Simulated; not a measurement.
Theory: DFT PBE, scalar-relativistic, plane waves, PAW. All cells share a 420 eV cutoff and Γ-centred k meshes spaced at most about 0.3 Å⁻¹ (about 0.25 or finer for metals, 2π included). No spin polarisation.

These are static total energies at zero pressure.

Question: Order these relaxed structures of PbCl4 by energy, lowest first, with the energy over the lowest of them.
A.

```xyz
5
Lattice="-2.6848 2.6848 6.8124 2.6848 -2.6848 6.8124 2.6848 2.6848 -6.8124" Properties=species:S:1:pos:R:3 pbc="T T T"
Pb    0.0000    0.0000    0.0000
Cl    0.0000    0.0000    2.4198
Cl    0.0000    0.0000   11.2049
Cl    0.0000    2.6848    0.0000
Cl    2.6848    0.0000    0.0000
```

B.

```xyz
5
Lattice="4.5913 0.0000 0.0000 0.0000 4.5913 0.0000 0.0000 0.0000 7.6342" Properties=species:S:1:pos:R:3 pbc="T T T"
Pb    0.0000    0.0000    0.0000
Cl    2.2957    0.0000    1.7470
Cl    0.0000    2.2957    5.8872
Cl    2.2957    0.0000    5.8872
Cl    0.0000    2.2957    1.7470
```

C.

```xyz
5
Lattice="-4.0635 4.0635 4.0635 4.0635 -4.0635 4.0635 4.0635 4.0635 -4.0635" Properties=species:S:1:pos:R:3 pbc="T T T"
Pb    0.0000    0.0000    0.0000
Cl    1.3951    1.3951    1.3951
Cl   -2.6684    2.6684    2.6684
Cl    2.6684    2.6684   -2.6684
Cl    2.6684   -2.6684    2.6684
```

Answer: C (0 meV/atom), A (109 meV/atom), B (271 meV/atom). Forms: C I-43m; A I4/mmm; B P4/mmm. Counting Cl atoms around Pb (those within 1.25 times the shortest such distance or 1.15 times the sum of covalent radii; a plus sign parts nearer from farther groups): C has Pb 4; A has Pb 2+4; B has Pb 8. All come from invented guesses. The lowest form computed isn't among them: it has space group C2/c (No. 15), 43.8 Å³/atom, is reached from a measured cell (COD) and lies 8 meV/atom below the best shown.

No dispersion correction is applied, so the spacing and binding between layers, chains or molecules are poorly described (I-43m, I4/mmm, P4/mmm), and this can change margins and order among such cells. These runs have no spin–orbit coupling, which can matter for Pb. Cells relaxed within their symmetry can be saddle points. Some structure types and database cells were kept out of the candidates from the start, so a known form may be missing.
